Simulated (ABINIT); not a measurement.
MgSe:

```
CELL_PARAMETERS angstrom
4.22147 0.00000 0.00000
-2.11073 3.65590 0.00000
0.00000 0.00000 6.81672
ATOMIC_POSITIONS crystal
Se 0.33333 0.66667 0.37669
Se 0.66667 0.33333 0.87669
Mg 0.33333 0.66667 0.99831
Mg 0.66667 0.33333 0.49831
```

The cell comes from a database or a generator and needn't be the stable form of this composition.

* Program: ABINIT 10.8.3 (patched build)
* Task: relaxation of cell and atoms
* Functional: LDA
* Potentials or basis: JTH PAW LDA v2.0
* Cutoff: 517 eV
* k mesh: 7 × 7 × 4
* Occupations: fermi-dirac, width 0.05 eV
* Spin: no spin polarisation

At the start: pressure -1.7 GPa; volume 26.30 Å³/atom.

Q: Where does the relaxation end?

A: Over 7 steps the energy falls by 5.3 meV/atom and the volume is 25.36 Å³/atom (-3.6 %); space group P6_3mc (No. 186, to 0.05 Å).

The path:
```csv
step,energy change (eV),largest force (eV/Å),pressure (GPa),volume (Å³)
1,0.0000,0.0067,-1.73,105.20
2,-0.0056,0.0064,-1.50,104.65
3,-0.0210,0.0078,0.09,101.26
4,-0.0210,0.0072,0.00,101.45
5,-0.0210,0.0070,0.00,101.45
6,-0.0211,0.0001,0.03,101.37
7,-0.0211,0.0013,0.00,101.43
```

Final structure:
```xyz
4
Lattice="4.1748 0.0000 0.0000 -2.0874 3.6155 0.0000 0.0000 0.0000 6.7199" Properties=species:S:1:pos:R:3 pbc="T T T"
Se    0.0000    2.4103    2.5346
Se    2.0874    1.2052    5.8945
Mg    0.0000    2.4103    6.7052
Mg    2.0874    1.2052    3.3453
```

The LDA cell relaxation behind this (4 atoms in its input) took 4.9 min (wall time) on one thread of Arm Neoverse V1. Launch command: `abinit run.abi > log 2>&1`. The host was shared with other jobs, which can slow a run.
